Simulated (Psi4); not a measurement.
**CHF3 (trifluoromethane): wB97X/def2-SVPD**

What is the energy change on altering one bond length of CHF3 (trifluoromethane) at wB97X/def2-SVPD? The job is set up through a Python script.

Program for the calculation: Psi4 1.11.

**What was measured.**

NIST CCCBDB quotes, for the gas: dipole moment 1.65 D.

The runs below are set against these values where they give the same quantity.

**1. The molecule**

CHF3: 5 atoms, total charge 0, spin state singlet. SMILES: `FC(F)F`. The shape is that of a PBE0-D4/def2-TZVP optimisation.

Bond lengths: F1–C2 1.331 Å, C2–F3 1.331 Å, C2–F4 1.331 Å, C2–H5 1.093 Å. Angles: F1–C2–F3 108.5°, F1–C2–F4 108.5°, F3–C2–F4 108.5°, F1–C2–H5 110.4°, F3–C2–H5 110.4°, F4–C2–H5 110.4°.

**2. A single-point energy at wB97X/def2-SVPD**

Contents of chf3.xyz:

```xyz
5
CHF3
F     -0.668650    -0.329700     1.079190
C      0.019500     0.056360     0.006820
F      1.047350    -0.773770    -0.157470
F     -0.772570    -0.035090    -1.059420
H      0.374370     1.082210     0.130870
```

Contents of calc.py:

```python
import psi4

psi4.set_memory('1600 MB')
psi4.set_num_threads(1)
psi4.core.set_output_file('psi4.out', False)

with open('chf3.xyz') as f:
    atoms = ''.join(f.readlines()[2:])
geom = psi4.geometry('0 1\n' + atoms + 'symmetry c1\nno_reorient\nno_com')

psi4.set_options({
    'puream': True,
    'e_convergence': 1e-09,
    'd_convergence': 1e-08,
    'scf_type': 'pk',
    'dft_radial_points': 99,
    'dft_spherical_points': 590,
})

E = psi4.energy("wb97x/def2-SVPD")
print(f'total energy {E:.8f} hartree = {E * 27.211386:.5f} eV')
```

The run is started by

```
$ python calc.py
```

psi4.out:

```text
[...]
  Running in c1 symmetry.
[...]
  Nuclear repulsion =  133.952934315841162
[...]
  Multiplicity = 1
[...]
  Nalpha       = 17
  Nbeta        = 17
[...]
    Number of basis functions: 97
[...]
   @RKS iter   1:  -337.84793296916263   -2.09536e-01   5.13146e-03 DIIS/ADIIS
[...]
   @RKS iter  11:  -337.93082646980122    1.02318e-12   8.98613e-10 DIIS
[...]
    Orbital Energies [Eh]
    ---------------------
    Doubly Occupied:
       1A    -24.804574     2A    -24.804565     3A    -24.804561
       4A    -10.537244     5A     -1.448550     6A     -1.353137
       7A     -1.353133     8A     -0.849028     9A     -0.743460
      10A     -0.727060    11A     -0.727060    12A     -0.601770
      13A     -0.601769    14A     -0.563311    15A     -0.563310
      16A     -0.540042    17A     -0.517615
[...]
  @RKS Final Energy:  -337.93082646980122
   => Energetics <=
    Nuclear Repulsion Energy =            133.9529343158411621
    One-Electron Energy =                -734.6763038352920603
    Two-Electron Energy =                 289.6118248773217942
    DFT Exchange-Correlation Energy =     -26.8192818276721106
    Empirical Dispersion Energy =           0.0000000000000000
    VV10 Nonlocal Energy =                  0.0000000000000000
    Total Energy =                       -337.9308264698012181
[...]
 Multipole Moments:
 ------------------------------------------------------------------------------------
     Multipole            Electronic (a.u.)      Nuclear  (a.u.)        Total (a.u.)
 ------------------------------------------------------------------------------------
 L = 1.  Multiply by 2.5417464519 to convert [e a0] to [Debye]
 Dipole X            :          5.9809049           -5.7702031            0.2107018
 Dipole Y            :         17.2890349          -16.6799889            0.6090460
 Dipole Z            :          2.0909828           -2.0173015            0.0736813
 Magnitude           :                                                    0.6486611
[...]
```

The script printed:

```text
total energy -337.93082647 hartree = -9195.56616 eV
```

Run time: 16 s. Hardware: 1 thread of AMD EPYC 7R43 (Zen 3), shared host; peak memory 0.83 GiB.

**3. The distorted shape: energy and gradient at wB97X/def2-SVPD**

Contents of chf3.xyz:

```xyz
5
CHF3
F     -1.094483    -1.560688     0.930334
C     -0.406333    -1.174628    -0.142036
F      0.621517    -2.004758    -0.306326
F     -1.198403    -1.266078    -1.208276
H      0.374370     1.082210     0.130870
```

Contents of run.py:

```python
import psi4

psi4.set_memory('1600 MB')
psi4.set_num_threads(1)
psi4.core.set_output_file('output.dat', False)

with open('chf3.xyz') as f:
    atoms = ''.join(f.readlines()[2:])
mol = psi4.geometry('0 1\n' + atoms + 'symmetry c1\nno_reorient\nno_com')

options = {'basis': 'def2-SVPD', 'reference': 'rks', 'puream': True, 'e_convergence': 1e-09, 'd_convergence': 1e-08, 'scf_type': 'pk', 'dft_radial_points': 99, 'dft_spherical_points': 590}
psi4.set_options(options)

e_tot, wfn = psi4.gradient('wb97x', return_wfn=True)
psi4.oeprop(wfn, 'LOWDIN_CHARGES', 'WIBERG_LOWDIN_INDICES', 'QUADRUPOLE', title='WB97X')
print('gradient / Eh bohr^-1')
print(e_tot.np.round(6))
print(f'energy = {wfn.energy():.10f} Eh')
```

The run is started by

```
$ python run.py
```

output.dat:

```text
[...]
  Running in c1 symmetry.
[...]
  Nuclear repulsion =  129.774981684903366
[...]
  Multiplicity = 1
[...]
  Nalpha       = 17
  Nbeta        = 17
[...]
    Number of basis functions: 97
[...]
   @RKS iter   1:  -337.64132298610770   -3.40202e-01   5.36333e-03 ADIIS/DIIS
[...]
   @RKS iter  10:  -337.73653931432176   -2.21121e-11   6.75993e-09 DIIS
[...]
    Orbital Energies [Eh]
    ---------------------
    Doubly Occupied:
       1A    -24.832303     2A    -24.832294     3A    -24.832291
       4A    -10.586387     5A     -1.468386     6A     -1.374310
       7A     -1.374306     8A     -0.844822     9A     -0.746648
      10A     -0.746648    11A     -0.703638    12A     -0.620604
      13A     -0.620602    14A     -0.582270    15A     -0.582268
      16A     -0.560891    17A     -0.386766
[...]
  @RKS Final Energy:  -337.73653931432176
   => Energetics <=
    Nuclear Repulsion Energy =            129.7749816849033664
    One-Electron Energy =                -725.7370466134414073
    Two-Electron Energy =                 284.8593311785913329
    DFT Exchange-Correlation Energy =     -26.6338055643751126
    Empirical Dispersion Energy =           0.0000000000000000
    VV10 Nonlocal Energy =                  0.0000000000000000
    Total Energy =                       -337.7365393143217602
[...]
  -Total Gradient:
     Atom            X                  Y                   Z
    ------   -----------------  -----------------  -----------------
       1       -0.010786854811    -0.015964563846     0.008717317060
       2       -0.002468066494    -0.007143456367    -0.000858877987
       3        0.005538487727    -0.020190650253    -0.003043314097
       4       -0.011786059871    -0.013152129607    -0.011621051534
       5        0.019522603740     0.056436266080     0.006824070695
[...]
 Multipole Moments:
 ------------------------------------------------------------------------------------
     Multipole            Electronic (a.u.)      Nuclear  (a.u.)        Total (a.u.)
 ------------------------------------------------------------------------------------
 L = 1.  Multiply by 2.5417464519 to convert [e a0] to [Debye]
 Dipole X            :         32.3995367          -32.3255587            0.0739780
 Dipole Y            :         93.6594103          -93.4455850            0.2138254
 Dipole Z            :         11.3259843          -11.3001049            0.0258794
 Magnitude           :                                                    0.2277362
 L = 2.  Multiply by 1.3450342976 to convert [e a0^2] to [Debye ang]
 Quadrupole XX       :       -117.9217683          101.1107991          -16.8109692
 Quadrupole XY       :        -74.9801652           75.2913684            0.3112032
[...]
```

On the terminal:

```text
gradient / Eh bohr^-1
[[-0.010787 -0.015965  0.008717]
 [-0.002468 -0.007143 -0.000859]
 [ 0.005538 -0.020191 -0.003043]
 [-0.011786 -0.013152 -0.011621]
 [ 0.019523  0.056436  0.006824]]
energy = -337.7365393143 Eh
```

Wall time 24 s (1 thread of AMD EPYC 7R43 (Zen 3), shared host); peak memory 0.83 GiB.

**4. Summary of results**

At wB97X/def2-SVPD:

| quantity | value |
| --- | --- |
| first shape: total energy | -337.93083 Eh |
| first shape: dipole moment | 1.65 D |
| first shape: HOMO energy | -14.09 eV |
| first shape: LUMO energy | 2.71 eV |
| first shape: HOMO–LUMO gap | 16.80 eV |
| distorted shape: total energy | -337.73654 Eh |
| distorted shape: dipole moment | 0.58 D |
| distorted shape: HOMO energy | -10.52 eV |
| distorted shape: LUMO energy | -2.26 eV |
| distorted shape: HOMO–LUMO gap | 8.27 eV |
| distorted shape: largest force on an atom | 3.091 eV/Å |
| energy change with the C2–H5 bond stretched from 1.093 to 2.404 Å | 5.287 eV |

What this shows: With the C2–H5 bond stretched from 1.093 to 2.404 Å the energy rises by 5.29 eV (122 kcal/mol). The first shape isn't relaxed at this level, so the change isn't measured from a minimum. A restricted reference can't describe the breaking bond well at this length. The measured dipole moment is 1.65 D (NIST CCCBDB); the computed value is within 0.01 D.
